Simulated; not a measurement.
# CaMn2As2 (P-3m1): equation of state

One table from this session's results is given with a row withheld; the runs are named, their logs left out.

Computed with an electronic-structure code (DFT PBE, scalar-relativistic, plane waves, PAW, unless a step's input says otherwise).

Spin polarisation is switched off on purpose; where the compound carries moments, volume, stiffness and gap are then not the real material's.

**Starting point**

The structure is trigonal, space group P-3m1 (No. 164). Conventional cell: a = 3.841 Å, b = 3.841 Å, c = 7.100 Å, α = 90.00°, β = 90.00°, γ = 120.00°. Ca (site symmetry -3m) has 6 As at 2.93 Å as nearest neighbours. Around Mn (site symmetry 3m) lie 4 As at 2.27 to 2.43 Å and 3 Mn at 2.55 Å. As (site symmetry 3m) is surrounded by 4 Mn at 2.27 to 2.43 Å and 3 Ca at 2.93 Å.

Coordinates:

```cif
data_structure
_symmetry_space_group_name_H-M 'P 1'
_symmetry_Int_Tables_number 1
_cell_length_a 3.8407
_cell_length_b 3.8407
_cell_length_c 7.1001
_cell_angle_alpha 90.000
_cell_angle_beta 90.000
_cell_angle_gamma 120.000
_cell_volume 90.70
loop_
_atom_site_label
_atom_site_type_symbol
_atom_site_fract_x
_atom_site_fract_y
_atom_site_fract_z
_atom_site_occupancy
Ca1 Ca 0.00000 0.00000 0.00000 1
Mn1 Mn 0.33333 0.66667 0.58913 1
Mn2 Mn 0.66667 0.33333 0.41087 1
As1 As 0.66667 0.33333 0.73062 1
As2 As 0.33333 0.66667 0.26938 1
```

An earlier run at PBE left this cell at 18.140 Å³/atom and 0.00 GPa (12×12×6 mesh).

Volume factors to run: 0.980, 1.020, 0.960, 1.040.

Set-up of the first run:

Contents of input.yaml:

```yaml
crystal:
  lattice:
    - [3.8148737254, 0.0, 0.0]
    - [-1.9074368627, 3.3037775584, 0.0]
    - [0.0, 0.0, 7.0524171638]
  atoms:
    - { symbol: Ca, position: [0.0, 0.0, 0.0] }
    - { symbol: Mn, position: [0.3333333333, 0.6666666667, 0.5891254002] }
    - { symbol: Mn, position: [0.6666666667, 0.3333333333, 0.4108745998] }
    - { symbol: As, position: [0.6666666667, 0.3333333333, 0.7306217709] }
    - { symbol: As, position: [0.3333333333, 0.6666666667, 0.2693782291] }
basis:
  ecutwfc: 420
  ecutrho_ratio: 4
kpoints:
  mp_grid: { grid: [12, 12, 6] }
hamiltonian:
  xc: pbe
scf:
  occupations: { method: gaussian, width: 0.05 }
output:
  forces: true
  stress: true
  eigenvalues: true
relax:
  f_tol: 0.01
  max_steps: 40
  cell: { stress_tol: 0.1, fix: [volume] }
```

Command:

```bash
> dft run input.yaml --threads 1 --pin off --max-ram 2560MiB --backend cpu --events-out ev --progress --plain --runs-dir out
```

Among the steps run: Volume × 0.980; Scaling the volume by 1.020; At 0.960 of the relaxed volume; Volume × 1.040.

One of the session's tables, all rows but one given; the rest of the session is left out.

It belongs to the step «Energy and pressure against volume». 

```
volume (Å³/atom)  energy (meV/atom)  pressure (GPa)
          17.414               8.74            4.02
          17.777               2.10            1.90
          18.140               0.00            0.00
          18.503                  ?               ?
          18.865               7.62           -3.23
```

**Question.** Estimate the row for volume (Å³/atom) = 18.503.

Worked estimate for «energy (meV/atom)». A straight line through the neighbours (18.140, 0.00) and (18.865, 7.62) gives 0.00 + (7.62 − 0.00) × (18.503 − 18.140) / (18.865 − 18.140) = 3.82; a parabola fitted to 3 rows on both sides gives 1.85.

As computed: energy (meV/atom): 1.98; pressure (GPa): -1.71. In «energy (meV/atom)» the line misses by +1.84 and the parabola by -0.13.

Cost: 5 of the runs behind this (inputs of 5 atoms) needed 3.2 to 5.9 min of wall time each (median 3.4 min), on one thread of AMD EPYC (Zen 3). The hosts were shared with other jobs. The program was a development build.
